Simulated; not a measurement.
Al2Pt: the effect of functional

The system is Al2Pt.

```
CELL_PARAMETERS angstrom
0.00000 2.95500 2.95500
2.95500 0.00000 2.95500
2.95500 2.95500 0.00000
ATOMIC_POSITIONS crystal
Pt 0.00000 0.00000 0.00000
Al 0.75000 0.75000 0.75000
Al 0.25000 0.25000 0.25000
```

Alike in all runs:

```yaml
Program: an electronic-structure code
Task: band structure
Potentials_or_basis: all-electron LAPW, scalar-relativistic
Cutoff: 236 eV (chosen from the basis error)
Basis_error_allowed: 0.002 eV/atom
k_mesh: 8 × 8 × 8
Occupations: fermi-dirac, width 0.05 eV
Spin: no spin polarisation
```

| functional | pressure (GPa) |
| --- | --- |
| PBEsol | -0.9 |
| LDA | ? |
| r2SCAN | -0.3 |

Problem. What does the run with functional LDA give?

Solution. Pressure -3.9 GPa.

Runs at the PBE level aren't shown here.

Time and hardware: 3 timed runs behind this (inputs of 3 atoms) took 11 to 13 s of wall time each, on 2 threads of Arm Neoverse V2. The hosts were shared, and the program was a development build.
